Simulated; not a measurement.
# Two states of NiF₂

```xyz
6
Lattice="4.6347 0.0000 0.0000 0.0000 4.6347 0.0000 0.0000 0.0000 3.0738" Properties=species:S:1:pos:R:3 pbc="T T T"
Ni    0.0000    0.0000    0.0000
Ni    2.3174    2.3174    1.5369
F     1.3960    1.3960    0.0000
F     0.9214    3.7133    1.5369
F     3.2388    3.2388    0.0000
F     3.7133    0.9214    1.5369
```

Level: PBE, with U_eff = 3.02 eV on Ni d (all-electron-ortho-atomic projectors); 420 eV; 4×4×6 Γ-centred mesh; fermi-dirac occupations (width 0.1 eV); the program, fixed geometry.

State A: Ni1 up, Ni2 up (collinear spin). State B: Ni1 up, Ni2 down (collinear spin).

Problem. Compare the two self-consistent states.

Solution. State B is lower by 12.1 meV an atom at zero smearing.

```
state  free energy (meV/atom)  largest moment in a small sphere (μB)  net moment (μB/cell)  gap on mesh (eV)  pressure (GPa)  largest force (eV/Å)
    A                    12.1                                   1.71                  4.00              2.77             7.3                  0.16
    B                     0.0                                   1.69                  0.00              3.44             6.8                  0.13
```

Origin: a database entry at a rescaled volume. Caveats: gaps of Fe, Co and Ni magnets come out low on these datasets.

Time and hardware: of two timed runs behind this (inputs of 6 atoms), the shorter took 2.2 min of wall time and the longer 2.5 min, on one thread (processor not recorded). The program was a development build.
